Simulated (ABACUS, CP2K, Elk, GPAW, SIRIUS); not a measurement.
The bulk modulus of ZnSe

Symmetry: F-43m, No. 216, cubic system. The conventional cell has a = 5.668 Å, b = 5.668 Å, c = 5.668 Å, α = 90.00°, β = 90.00°, γ = 90.00°. Se (site symmetry -43m) has 4 Zn at 2.45 Å as nearest neighbours. Zn (site symmetry -43m) has 4 Se at 2.45 Å as nearest neighbours.

```csv
rung,level,program and potentials,cutoff (eV),k mesh,smearing,core time,chip,bulk modulus (GPa),notes
GGA + dispersion,OLYP+D4,"GPAW, PAW data sets generated for this functional",600,7 × 7 × 7,fermi-dirac 0.05,46 s,Intel Xeon 6975P-C Granite Rapids,63.2,-
non-local van der Waals functional,vdW-DF-cx,"GPAW, GPAW PAW data sets (gpaw-data 1.2.1)",600,7 × 7 × 7,fermi-dirac 0.05,48 s,Intel Xeon 6975P-C Granite Rapids,60.0,potentials made for PBE
GGA,PW91,"GPAW, PAW data sets generated for this functional",600,7 × 7 × 7,fermi-dirac 0.05,61 s,Intel Xeon Platinum 8488C Sapphire Rapids,57.9,-
GGA + dispersion,revPBE+D3(BJ),"GPAW, the program's PAW data sets (release 1.2.1) made for this functional",600,7 × 7 × 7,fermi-dirac 0.05,65 s,Intel Xeon Platinum 8488C Sapphire Rapids,65.6,-
GGA + dispersion,revPBE+D4,"GPAW, the program's PAW data sets (release 1.2.1) made for this functional",600,7 × 7 × 7,fermi-dirac 0.05,65 s,Intel Xeon Platinum 8488C Sapphire Rapids,(a),-
GGA + dispersion,RPBE+D3(zero damping),"GPAW, the program's PAW data sets (release 1.2.1) made for this functional",600,7 × 7 × 7,fermi-dirac 0.05,74 s,Intel Xeon Platinum 8488C Sapphire Rapids,58.7,-
GGA + dispersion,PBEsol+D3(BJ),"GPAW, PAW data sets generated for this functional",600,7 × 7 × 7,fermi-dirac 0.05,90 s,Arm Neoverse V1,70.8,-
GGA,AM05,"GPAW, PAW data sets generated for this functional",600,7 × 7 × 7,fermi-dirac 0.05,91 s,Intel Xeon,62.7,-
GGA,PBEsol,"GPAW, PAW data sets generated for this functional",600,8 × 8 × 8,fermi-dirac 0.05,93 s,Arm Neoverse V2,65.4,-
GGA,AM05,"SIRIUS, all-electron FP-LAPW, apw+lo standard",-,8 × 8 × 8,fermi-dirac 0.05,-,Arm Neoverse V1,(b),-
GGA,PBE,"SIRIUS, all-electron FP-LAPW, apw+lo standard",-,8 × 8 × 8,fermi-dirac 0.05,-,Arm Neoverse V1,56.9,-
GGA,PBEsol,"ABACUS, PseudoDojo NC SR 0.4.1 PBEsol standard, plane waves",1184,8 × 8 × 8,fermi-dirac 0.05,-,AMD EPYC 7R43 Zen 3,(c),-
GGA,PBEsol,"CP2K, POTENTIAL_UZH Se GTH-PBE-q6, Zn GTH-PBE-q12; TZVP-MOLOPT-PBE-GTH basis",-,8 × 8 × 8,fermi-dirac 0.1,-,Intel Xeon Platinum 8259CL Skylake/Cascade Lake,64.8,atomic basis; potentials made for PBE
LDA,LDA,"Elk, all-electron APW+lo, large basis",-,8 × 8 × 8,fermi-dirac 0.05,-,Arm Neoverse V2,71.7,-
```

Times are single runs on shared hosts and different chips, so they are rough; meshes, cutoffs and the tasks' sizes weigh on the time. Task: equation of state. All rows: no spin polarisation. Smearing widths are in eV. The cell comes from a database and isn't always the measured one. Meshes differ between rows, which moves values too. Meshes are those of the run's cell of 2 atoms unless a note names another. Runs on faulty files, with rough fits or with known faults for this quantity aren't shown. No row holds spin-orbit coupling.

Q: Estimate the values left out from the other rows.

A: (a) 63.9 GPa; (b) 61.5 GPa; (c) 65.2 GPa.
